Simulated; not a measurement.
# ZrO2 (P2_1/c): energy and pressure against volume, part 3 of 4

How does ZrO2 (P2_1/c) respond to strong compression and slight expansion?

DFT PBEsol, scalar-relativistic, plane waves, PAW. Earlier steps stand in the parts before.

## 4. Volume × 0.92

Contents of input.yaml:

```yaml
crystal:
  lattice:
    - [4.9664100563, 0.0, 0.0310513153]
    - [0.0, 5.139357415, 0.0]
    - [-0.7862844885, 0.0, 5.0239955636]
  atoms:
    - { symbol: Zr, position: [0.2774249793, 0.0406813574, 0.2108896775] }
    - { symbol: Zr, position: [0.7225750207, 0.5406813574, 0.2891103225] }
    - { symbol: Zr, position: [0.7225750207, 0.9593186426, 0.7891103225] }
    - { symbol: Zr, position: [0.2774249793, 0.4593186426, 0.7108896775] }
    - { symbol: O, position: [0.444964945, 0.760362695, 0.4854265248] }
    - { symbol: O, position: [0.555035055, 0.260362695, 0.0145734752] }
    - { symbol: O, position: [0.555035055, 0.239637305, 0.5145734752] }
    - { symbol: O, position: [0.444964945, 0.739637305, 0.9854265248] }
    - { symbol: O, position: [0.0842375658, 0.362529105, 0.3188607736] }
    - { symbol: O, position: [0.9157624342, 0.862529105, 0.1811392264] }
    - { symbol: O, position: [0.9157624342, 0.637470895, 0.6811392264] }
    - { symbol: O, position: [0.0842375658, 0.137470895, 0.8188607736] }
basis:
  ecutwfc: 420
  ecutrho_ratio: 4
kpoints:
  mp_grid: { grid: [6, 6, 6] }
hamiltonian:
  xc: pbesol
scf:
  occupations: { method: gaussian, width: 0.05 }
output:
  forces: true
  stress: true
  eigenvalues: true
relax:
  f_tol: 0.01
  max_steps: 40
  cell: { stress_tol: 0.1, fix: [volume] }
```

Launch:

```bash
$ dft run input.yaml --threads 4 --pin off --max-ram 10240MiB --backend cpu --events-out ev --progress --plain --runs-dir out
```

Log:

```text
Warning: RAYON_NUM_THREADS=4 ignored (pool sized by the plan → 4); use --threads N
Engine: dft, aarch64-unknown-linux-gnu
Pseudopotentials: kind: paw
Pseudopotential: Zr, paw, valence charge 12, recommended cutoff 420 eV (normal), Zr.paw
Pseudopotential: O, paw, valence charge 6, recommended cutoff 420 eV (normal), O.paw
Functional definition: PBEsol
  exchange = pbesol_x
  correlation = pbesol_c
Crystal: 12 atoms, lattice volume = 128.359 Å³
Basis set: ecut = 420 eV, 2511 PW (Γ), exchange–correlation on 72×72×72 points (8 copies of the dense FFT grid, shifted against one another)
Bands: 60, of which v1, the nominal top of the filled ones, is band 48 counted from 1 (47 counted from 0)
Symmetry: 4 space group operations
Space group: P21/c (ITA 14), of the structure as read, at distance tolerance 5.0e-5 Å
k-points: 80 of 216
Non-local potential: Zr, projectors of the file, l = 0: 3, l = 1: 2, l = 2: 2, l = 3: 2
Non-local potential: O, projectors of the file, l = 0: 2, l = 1: 2, l = 2: 1
PAW form: soft (Blöchl's): semilocal exchange-correlation on the pseudo side does not see the compensation charge
PAW frozen core: Zr, regenerated for the run's functional, and the local potential with it (the file was generated under x = pbe(κ = 0.804, μ = 0.2195149727645171), c = pbe(β = 0.06672455060314922))
PAW frozen core: O, regenerated for the run's functional, and the local potential with it (the file was generated under x = pbe(κ = 0.804, μ = 0.2195149727645171), c = pbe(β = 0.06672455060314922))
PAW one-centre angular grid: Zr, 590 points (default); XC on 64 Gauss nodes
PAW one-centre angular grid: O, 110 points (default); XC on 64 Gauss nodes
Initial density: superposition of atomic densities (neutral atoms: chi_scale 0, normalization atom), corrected by the library's trained network
Initial wavefunctions: pseudopotential atomic-orbital guess
Functional: x = pbesol(κ = 0.804, μ = 0.12345679012345678), c = pbesol(β = 0.046)
SCF iter   1: F=—  HF=-21022.653512 eV  |F-HF|=—  |Δ(HF+E_count)|=         —  Δρ=1.93e-2  dr2=3.82e-1  ethr=1.77e-3  ⟨swp⟩=5.5  Hψ=18417  notcnv=0  defer=12
preconditioner: auto → Resta (q_TF=auto, 2.599 Å⁻¹)  ε∞=4.2  [insulator: Δε(μ)=3.828 eV  Ē_g=17.061 eV  σ=0.050 eV  W_gap=1.00  n_scr=32 (ndim 8)  ℏωp=30.7 eV  f_vac=0.007  D(μ)=0.00/eV (n_scr^D=0)  ε∞_Penn≈4.2]
SCF iter   2: F=—  HF=-21022.560553 eV  |F-HF|=—  |Δ(HF+E_count)|=   9.30e-2  Δρ=4.46e-3  dr2=1.49e-2  ethr=3.98e-4  ⟨swp⟩=2.0  Hψ=8301  notcnv=0  defer=438
SCF iter   3: F=—  HF=-21022.558232 eV  |F-HF|=—  |Δ(HF+E_count)|=   2.32e-3  Δρ=1.92e-3  dr2=2.92e-3  ethr=1.55e-5  ⟨swp⟩=2.0  Hψ=6708  notcnv=0  defer=438
SCF iter   4: F=—  HF=-21022.558341 eV  |F-HF|=—  |Δ(HF+E_count)|=   1.09e-4  Δρ=4.64e-4  dr2=2.59e-4  ethr=3.05e-6  ⟨swp⟩=2.0  Hψ=7293  notcnv=0  defer=438
SCF iter   5: F=—  HF=-21022.558328 eV  |F-HF|=—  |Δ(HF+E_count)|=   1.30e-5  Δρ=1.85e-4  dr2=4.00e-5  ethr=2.70e-7  ⟨swp⟩=2.0  Hψ=6875  notcnv=0  defer=438
SCF iter   6: F=—  HF=-21022.558403 eV  |F-HF|=—  |Δ(HF+E_count)|=   7.48e-5  Δρ=3.77e-5  dr2=2.10e-6  ethr=4.17e-8  ⟨swp⟩=2.0  Hψ=6602  notcnv=0  defer=438
SCF iter   7: F=—  HF=-21022.558404 eV  |F-HF|=—  |Δ(HF+E_count)|=   1.10e-6  Δρ=8.88e-6  dr2=1.24e-7  ethr=2.19e-9  ⟨swp⟩=2.1  Hψ=6424  notcnv=0  defer=438
SCF iter   8: F=-21022.558404 eV  HF=-21022.558404 eV  |F-HF|=1.39e-9  |Δ(HF+E_count)|=   8.86e-8  Δρ=1.96e-6  dr2=5.01e-9  ethr=1.04e-10  ⟨swp⟩=10.4  Hψ=18349  notcnv=0
SCF 1 converged in 8 iterations: F = -21022.558404 eV  dr2 = 5.01e-9
relax step   1: F+E_penalty+E_count = -21022.55840383 eV  Δ(F+E_penalty+E_count) = +0.000e0 eV  max|allowed force component| = 1.933e-1 eV/Å  Δτ_max = 0.0000 Å  P = +18.610 GPa  Ω = 128.359 Å³  fix = [volume]  reactions: volume +18.610 GPa  (8 SCF iters, dr2 threshold 1.00e-7 eV, accepted)
[... from here on, the SCF cycles and remarks between the steps are left out, and one step in 2 is shown ...]
relax step   2: F+E_penalty+E_count = -21022.60142463 eV  Δ(F+E_penalty+E_count) = -4.302e-2 eV  max|allowed force component| = 1.376e-1 eV/Å  Δτ_max = 0.0391 Å  P = +16.603 GPa  Ω = 128.359 Å³  energy of the carried Pulay correction = -3.197e-16 eV  fix = [volume]  reactions: volume +16.603 GPa  (6 SCF iters, dr2 threshold 1.20e-6 eV, accepted)
relax step   4: F+E_penalty+E_count = -21022.59500463 eV  Δ(F+E_penalty+E_count) = +4.441e-2 eV  max|allowed force component| = 4.968e-1 eV/Å  Δτ_max = 0.0570 Å  P = +11.925 GPa  Ω = 128.359 Å³  energy of the carried Pulay correction = -7.460e-16 eV  fix = [volume]  (7 SCF iters, dr2 threshold 1.20e-6 eV, rejected (line search))
relax step   6: F+E_penalty+E_count = -21022.65579956 eV  Δ(F+E_penalty+E_count) = -1.345e-3 eV  max|allowed force component| = 8.496e-3 eV/Å  Δτ_max = 0.0041 Å  P = +12.722 GPa  Ω = 128.359 Å³  energy of the carried Pulay correction = -1.066e-16 eV  fix = [volume]  reactions: volume +12.722 GPa  (5 SCF iters, dr2 threshold 9.77e-7 eV, accepted)
relax step   8: F+E_penalty+E_count = -21022.65864777 eV  Δ(F+E_penalty+E_count) = -2.311e-4 eV  max|allowed force component| = 2.387e-3 eV/Å  Δτ_max = 0.0020 Å  P = +12.598 GPa  Ω = 128.359 Å³  energy of the carried Pulay correction = +7.053e-6 eV  fix = [volume]  reactions: volume +12.598 GPa  (5 SCF iters, dr2 threshold 1.27e-7 eV, accepted)
relax step   9: F+E_penalty+E_count = -21022.65864306 eV  Δ(F+E_penalty+E_count) = +4.715e-6 eV  max|allowed force component| = 2.391e-3 eV/Å  Δτ_max = 0.0000 Å  P = +12.599 GPa  Ω = 128.359 Å³  fix = [volume]  reactions: volume +12.599 GPa  stress off target by 1.84e-2 GPa on what of the cell is left free  SCF on the basis re-selected at this cell (its energy is not comparable with the rows above)  (4 SCF iters)
[... 1 line left out ...]
SCF converged after 4 iterations
Free energy (F): -21022.658643 eV
Harris-Foulkes:  -21022.658643 eV  (|F-HF|=2.26e-10)
Internal energy: -21022.658643 eV  (E = F + TS)
E sigma→0 (E₀):  -21022.658643 eV
Fermi energy:    13.775532 eV
--- Per-component energies (eV) ---
  E_band       = -230.047715
  E_kinetic    = 2764.355050
  E_local      = -4612.490104  (includes V_loc(G=0)·N_el)
  E_nonlocal   = 695.792101
  E_hartree    = 1528.884483
  E_xc         = -1239.135399
  E_vxc        = -1528.422860  (∫ρ·V_xc dr)
  E_paw        = -12816.061346  (= ΣΔE_a)
  E_vpaw       = -607.071002  (= ΣTr[D̂ρ^β])
  E_aug_tail   = 0.019836  (compensation charges beyond the density's cutoff)
  E_ewald      = -7344.968449
  E_core_change = 0.945185  (= ΣΔE_core)
  E_smearing   = -0.000000  (= −TS)
  E_closure    = -0.000000  (closes the sum)
  Σ components = -21022.658643   (vs F -21022.658643, Δ=0.00e0)
--- Forces (eV/Å), atoms counted from 1 ---
  atom   1  Zr     0.00114752     0.00055793     0.00064873
  atom   2  Zr    -0.00114752     0.00055793    -0.00064873
  atom   3  Zr    -0.00114752    -0.00055793    -0.00064873
  atom   4  Zr     0.00114752    -0.00055793     0.00064873
  atom   5  O     -0.00137986     0.00105764     0.00003219
  atom   6  O      0.00137986     0.00105764    -0.00003219
  atom   7  O      0.00137986    -0.00105764    -0.00003219
  atom   8  O     -0.00137986    -0.00105764     0.00003219
  atom   9  O     -0.00141914     0.00017593    -0.00239070
  atom  10  O      0.00141914     0.00017593     0.00239070
  atom  11  O      0.00141914    -0.00017593     0.00239070
  atom  12  O     -0.00141914    -0.00017593    -0.00239070
  max |Σ_I F_I| component: 4.34e-19 eV/Å
--- Stress (GPa, compression-positive) ---
       12.613265       0.000000       0.009314
        0.000000      12.588788       0.000000
        0.009314       0.000000      12.593576
  P = ⅓ Tr σ = 12.5985 GPa (125.985 kbar)
--- Band table (eV; the first three rows and the last of 80) ---
[... 4 lines left out ...]
--- Relaxed structure (7 steps of the walk, 6 accepted, 2 SCFs on fresh bases) ---
  F+E_penalty+E_count = -21022.65864306 eV   max|allowed force component| = 2.391e-3 eV/Å   (the final SCF, on the basis selected at the relaxed cell)
  cell:  # Å, volume = 128.3587 Å³
    - [4.95385364802618, 1.560634378623158e-17, 0.10133953061001405]
    - [1.622062482664888e-17, 5.204972489555951, -1.1326270605032638e-17]
    - [-0.7128152363416543, -1.355367088567999e-17, 4.963520128596499]
  atoms:
    - { symbol: Zr, position: [0.2759095491394924, 0.038197680236521266, 0.2151284444509347] }
    - { symbol: Zr, position: [0.7240904508605076, 0.5381976802365213, 0.2848715555490653] }
    - { symbol: Zr, position: [0.7240904508605077, 0.9618023197634785, 0.7848715555490652] }
    - { symbol: Zr, position: [0.27590954913949234, 0.4618023197634787, 0.7151284444509347] }
    - { symbol: O, position: [0.4436353402461924, 0.7615032419965758, 0.489997560417463] }
    - { symbol: O, position: [0.5563646597538078, 0.261503241996576, 0.010002439582536824] }
    - { symbol: O, position: [0.5563646597538078, 0.238496758003424, 0.5100024395825367] }
    - { symbol: O, position: [0.4436353402461924, 0.7384967580034241, 0.9899975604174633] }
    - { symbol: O, position: [0.09614165225859639, 0.3811702791414325, 0.3012643843060153] }
    - { symbol: O, position: [0.9038583477414035, 0.8811702791414323, 0.19873561569398457] }
    - { symbol: O, position: [0.9038583477414036, 0.6188297208585675, 0.6987356156939847] }
    - { symbol: O, position: [0.09614165225859635, 0.11882972085856747, 0.8012643843060151] }
```

Wall time 82 s (4 threads of Arm Neoverse V2, shared host); peak memory 0.81 GiB.

Step by step:

```csv
step,energy from step 1 (meV/atom),largest force component (eV/Å),pressure (GPa),volume (Å³/atom)
1,0.0,0.193,18.61,10.697
2,-3.6,0.138,16.60,10.697
3,-6.8,0.176,13.64,10.697
4,-3.1,0.497,11.92,10.697
5,-8.0,0.125,12.76,10.697
6,-8.1,0.008,12.72,10.697
7,-8.3,0.009,12.74,10.697
8,-8.4,0.002,12.60,10.697
9,-8.4,0.002,12.60,10.697
```

Step 1 is the start. Step 4 was tried and not accepted. Step 7 repeats a cell on a basis chosen anew, so the energy can jump there without a move. Step 9 repeats the geometry before it on a plane-wave basis chosen anew for the final cell, which leaves the energy as it was. The run keeps the 4 symmetry operations that it found, so it can't reach a distortion that breaks them.

This gives: volume 10.697 Å³/atom, pressure 12.60 GPa, gap on the mesh 4.20 eV.

## 5. Volume × 0.88

Contents of input.yaml:

```yaml
crystal:
  lattice:
    - [4.8809922751, 0.0, 0.0998490269]
    - [0.0, 5.1284176559, 0.0]
    - [-0.7023311364, 0.0, 4.8905165809]
  atoms:
    - { symbol: Zr, position: [0.2759095491, 0.0381976802, 0.2151284445] }
    - { symbol: Zr, position: [0.7240904509, 0.5381976802, 0.2848715555] }
    - { symbol: Zr, position: [0.7240904509, 0.9618023198, 0.7848715555] }
    - { symbol: Zr, position: [0.2759095491, 0.4618023198, 0.7151284445] }
    - { symbol: O, position: [0.4436353402, 0.761503242, 0.4899975604] }
    - { symbol: O, position: [0.5563646598, 0.261503242, 0.0100024396] }
    - { symbol: O, position: [0.5563646598, 0.238496758, 0.5100024396] }
    - { symbol: O, position: [0.4436353402, 0.738496758, 0.9899975604] }
    - { symbol: O, position: [0.0961416523, 0.3811702791, 0.3012643843] }
    - { symbol: O, position: [0.9038583477, 0.8811702791, 0.1987356157] }
    - { symbol: O, position: [0.9038583477, 0.6188297209, 0.6987356157] }
    - { symbol: O, position: [0.0961416523, 0.1188297209, 0.8012643843] }
basis:
  ecutwfc: 420
  ecutrho_ratio: 4
kpoints:
  mp_grid: { grid: [6, 6, 6] }
hamiltonian:
  xc: pbesol
scf:
  occupations: { method: gaussian, width: 0.05 }
output:
  forces: true
  stress: true
  eigenvalues: true
relax:
  f_tol: 0.01
  max_steps: 40
  cell: { stress_tol: 0.1, fix: [volume] }
```

Launch:

```bash
$ dft run input.yaml --threads 4 --pin off --max-ram 10240MiB --backend cpu --events-out ev --progress --plain --runs-dir out
```

Log:

```text
Warning: RAYON_NUM_THREADS=4 ignored (pool sized by the plan → 4); use --threads N
[... 7 set-up lines as earlier in the session ...]
Crystal: 12 atoms, lattice volume = 122.778 Å³
Basis set: ecut = 420 eV, 2385 PW (Γ), exchange–correlation on 72×72×72 points (8 copies of the dense FFT grid, shifted against one another)
Bands: 60, of which v1, the nominal top of the filled ones, is band 48 counted from 1 (47 counted from 0)
[... 2 set-up lines as earlier in the session ...]
k-points: 80 of 216
[... 10 set-up lines as earlier in the session ...]
SCF iter   1: F=—  HF=-21022.067982 eV  |F-HF|=—  |Δ(HF+E_count)|=         —  Δρ=1.96e-2  dr2=3.66e-1  ethr=1.77e-3  ⟨swp⟩=5.8  Hψ=18423  notcnv=0  defer=19
preconditioner: auto → Resta (q_TF=auto, 2.619 Å⁻¹)  ε∞=4.3  [insulator: Δε(μ)=4.097 eV  Ē_g=17.243 eV  σ=0.050 eV  W_gap=1.00  n_scr=32 (ndim 8)  ℏωp=31.4 eV  f_vac=0.000  D(μ)=0.00/eV (n_scr^D=0)  ε∞_Penn≈4.3]
SCF iter   2: F=—  HF=-21021.976796 eV  |F-HF|=—  |Δ(HF+E_count)|=   9.12e-2  Δρ=4.29e-3  dr2=1.34e-2  ethr=3.82e-4  ⟨swp⟩=2.0  Hψ=8429  notcnv=0  defer=426
SCF iter   3: F=—  HF=-21021.974865 eV  |F-HF|=—  |Δ(HF+E_count)|=   1.93e-3  Δρ=1.98e-3  dr2=3.14e-3  ethr=1.40e-5  ⟨swp⟩=2.0  Hψ=6798  notcnv=0  defer=426
SCF iter   4: F=—  HF=-21021.974842 eV  |F-HF|=—  |Δ(HF+E_count)|=   2.25e-5  Δρ=4.21e-4  dr2=2.13e-4  ethr=3.28e-6  ⟨swp⟩=2.2  Hψ=7831  notcnv=0  defer=426
SCF iter   5: F=—  HF=-21021.974839 eV  |F-HF|=—  |Δ(HF+E_count)|=   3.14e-6  Δρ=1.99e-4  dr2=4.08e-5  ethr=2.22e-7  ⟨swp⟩=2.0  Hψ=6898  notcnv=0  defer=426
SCF iter   6: F=—  HF=-21021.974908 eV  |F-HF|=—  |Δ(HF+E_count)|=   6.84e-5  Δρ=3.48e-5  dr2=1.51e-6  ethr=4.25e-8  ⟨swp⟩=2.0  Hψ=6614  notcnv=0  defer=426
SCF iter   7: F=-21021.974908 eV  HF=-21021.974908 eV  |F-HF|=2.77e-8  |Δ(HF+E_count)|=   6.97e-7  Δρ=7.46e-6  dr2=7.27e-8  ethr=1.04e-10  ⟨swp⟩=9.6  Hψ=23047  notcnv=0
SCF 1 converged in 7 iterations: F = -21021.974908 eV  dr2 = 7.27e-8
relax step   1: F+E_penalty+E_count = -21021.97490826 eV  Δ(F+E_penalty+E_count) = +0.000e0 eV  max|allowed force component| = 2.098e-1 eV/Å  Δτ_max = 0.0000 Å  P = +27.178 GPa  Ω = 122.778 Å³  fix = [volume]  reactions: volume +27.178 GPa  (7 SCF iters, dr2 threshold 1.00e-7 eV, accepted)
[... from here on, the SCF cycles and remarks between the steps are left out, and one step in 2 is shown ...]
relax step   2: F+E_penalty+E_count = -21022.04140538 eV  Δ(F+E_penalty+E_count) = -6.650e-2 eV  max|allowed force component| = 2.088e-1 eV/Å  Δτ_max = 0.0486 Å  P = +24.183 GPa  Ω = 122.778 Å³  energy of the carried Pulay correction = +2.168e-16 eV  fix = [volume]  reactions: volume +24.183 GPa  (6 SCF iters, dr2 threshold 1.20e-6 eV, accepted)
relax step   4: F+E_penalty+E_count = -21022.08899503 eV  Δ(F+E_penalty+E_count) = -9.624e-3 eV  max|allowed force component| = 4.923e-2 eV/Å  Δτ_max = 0.0132 Å  P = +20.256 GPa  Ω = 122.778 Å³  energy of the carried Pulay correction = -3.252e-16 eV  fix = [volume]  reactions: volume +20.256 GPa  (5 SCF iters, dr2 threshold 1.20e-6 eV, accepted)
relax step   6: F+E_penalty+E_count = -21022.09211129 eV  Δ(F+E_penalty+E_count) = -2.827e-4 eV  max|allowed force component| = 8.265e-3 eV/Å  Δτ_max = 0.0023 Å  P = +19.940 GPa  Ω = 122.778 Å³  energy of the carried Pulay correction = +2.168e-16 eV  fix = [volume]  reactions: volume +19.940 GPa  (5 SCF iters, dr2 threshold 7.81e-8 eV, accepted)
relax step   8: F+E_penalty+E_count = -21022.09695207 eV  Δ(F+E_penalty+E_count) = -3.219e-4 eV  max|allowed force component| = 2.222e-3 eV/Å  Δτ_max = 0.0039 Å  P = +19.678 GPa  Ω = 122.778 Å³  energy of the carried Pulay correction = -4.809e-5 eV  fix = [volume]  reactions: volume +19.678 GPa  (5 SCF iters, dr2 threshold 1.83e-7 eV, accepted)
relax step   9: F+E_penalty+E_count = -21022.09705732 eV  Δ(F+E_penalty+E_count) = -1.052e-4 eV  max|allowed force component| = 2.377e-3 eV/Å  Δτ_max = 0.0000 Å  P = +19.679 GPa  Ω = 122.778 Å³  fix = [volume]  reactions: volume +19.679 GPa  stress off target by 1.81e-2 GPa on what of the cell is left free  SCF on the basis re-selected at this cell (its energy is not comparable with the rows above)  (5 SCF iters)
[... 1 line left out ...]
SCF converged after 5 iterations
Free energy (F): -21022.097057 eV
Harris-Foulkes:  -21022.097057 eV  (|F-HF|=7.28e-12)
Internal energy: -21022.097057 eV  (E = F + TS)
E sigma→0 (E₀):  -21022.097057 eV
Fermi energy:    14.752793 eV
--- Per-component energies (eV) ---
  E_band       = -154.452486
  E_kinetic    = 2773.502553
  E_local      = -4361.633951  (includes V_loc(G=0)·N_el)
  E_nonlocal   = 696.379771
  E_hartree    = 1438.640346
  E_xc         = -1241.762395
  E_vxc        = -1531.958070  (∫ρ·V_xc dr)
  E_paw        = -12816.931584  (= ΣΔE_a)
  E_vpaw       = -608.043583  (= ΣTr[D̂ρ^β])
  E_aug_tail   = 0.019913  (compensation charges beyond the density's cutoff)
  E_ewald      = -7511.256893
  E_core_change = 0.945185  (= ΣΔE_core)
  E_smearing   = -0.000000  (= −TS)
  E_closure    = 0.000000  (closes the sum)
  Σ components = -21022.097057   (vs F -21022.097057, Δ=0.00e0)
--- Forces (eV/Å), atoms counted from 1 ---
  atom   1  Zr    -0.00237658    -0.00000231    -0.00028547
  atom   2  Zr     0.00237658    -0.00000231     0.00028547
  atom   3  Zr     0.00237658     0.00000231     0.00028547
  atom   4  Zr    -0.00237658     0.00000231    -0.00028547
  atom   5  O     -0.00038829     0.00126916     0.00019296
  atom   6  O      0.00038829     0.00126916    -0.00019296
  atom   7  O      0.00038829    -0.00126916    -0.00019296
  atom   8  O     -0.00038829    -0.00126916     0.00019296
  atom   9  O     -0.00074825     0.00049077    -0.00155290
  atom  10  O      0.00074825     0.00049077     0.00155290
  atom  11  O      0.00074825    -0.00049077     0.00155290
  atom  12  O     -0.00074825    -0.00049077    -0.00155290
  max |Σ_I F_I| component: 1.73e-18 eV/Å
--- Stress (GPa, compression-positive) ---
       19.689729      -0.000000       0.014512
       -0.000000      19.678637      -0.000000
        0.014512      -0.000000      19.668436
  P = ⅓ Tr σ = 19.6789 GPa (196.789 kbar)
--- Band table (eV; the first three rows and the last of 80) ---
[... 4 lines left out ...]
--- Relaxed structure (7 steps of the walk, 7 accepted, 2 SCFs on fresh bases) ---
  F+E_penalty+E_count = -21022.09705732 eV   max|allowed force component| = 2.377e-3 eV/Å   (the final SCF, on the basis selected at the relaxed cell)
  cell:  # Å, volume = 122.7779 Å³
    - [4.89912270650937, 0.0, 0.19713367645118765]
    - [0.0, 5.188035848903197, 0.0]
    - [-0.6057406693292844, 0.0, 4.80620230483868]
  atoms:
    - { symbol: Zr, position: [0.27261988348731586, 0.035455548539150845, 0.2234661608696283] }
    - { symbol: Zr, position: [0.7273801165126841, 0.535455548539151, 0.27653383913037166] }
    - { symbol: Zr, position: [0.7273801165126841, 0.9645444514608491, 0.7765338391303716] }
    - { symbol: Zr, position: [0.2726198834873159, 0.46454445146084933, 0.7234661608696284] }
    - { symbol: O, position: [0.4444220159765903, 0.7601603234163695, 0.49428653189062177] }
    - { symbol: O, position: [0.5555779840234095, 0.2601603234163696, 0.005713468109378207] }
    - { symbol: O, position: [0.5555779840234096, 0.23983967658363056, 0.5057134681093783] }
    - { symbol: O, position: [0.44442201597659037, 0.7398396765836307, 0.9942865318906219] }
    - { symbol: O, position: [0.10687994104768711, 0.3956468185616195, 0.2835955417289195] }
    - { symbol: O, position: [0.893120058952313, 0.8956468185616194, 0.2164044582710805] }
    - { symbol: O, position: [0.8931200589523128, 0.6043531814383806, 0.7164044582710805] }
    - { symbol: O, position: [0.10687994104768714, 0.10435318143838054, 0.7835955417289195] }
```

Wall time 77 s (4 threads of Arm Neoverse V2, shared host); peak memory 0.79 GiB.

The steps of the relaxation:

```csv
step,energy from step 1 (meV/atom),largest force component (eV/Å),pressure (GPa),volume (Å³/atom)
1,0.0,0.210,27.18,10.231
2,-5.5,0.209,24.18,10.231
3,-8.7,0.119,20.67,10.231
4,-9.5,0.049,20.26,10.231
5,-9.7,0.032,19.88,10.231
6,-9.8,0.008,19.94,10.231
7,-10.1,0.008,19.98,10.231
8,-10.2,0.002,19.68,10.231
9,-10.2,0.002,19.68,10.231
```

Step 1 is the start. Step 7 repeats a cell on a basis chosen anew, so the energy can jump there without a move. Step 9 repeats the geometry before it on a plane-wave basis chosen anew for the final cell, which leaves the energy as it was.

Read off: volume 10.231 Å³/atom, pressure 19.68 GPa, mesh gap 4.22 eV.

(Part 3 of 4 ends here.)
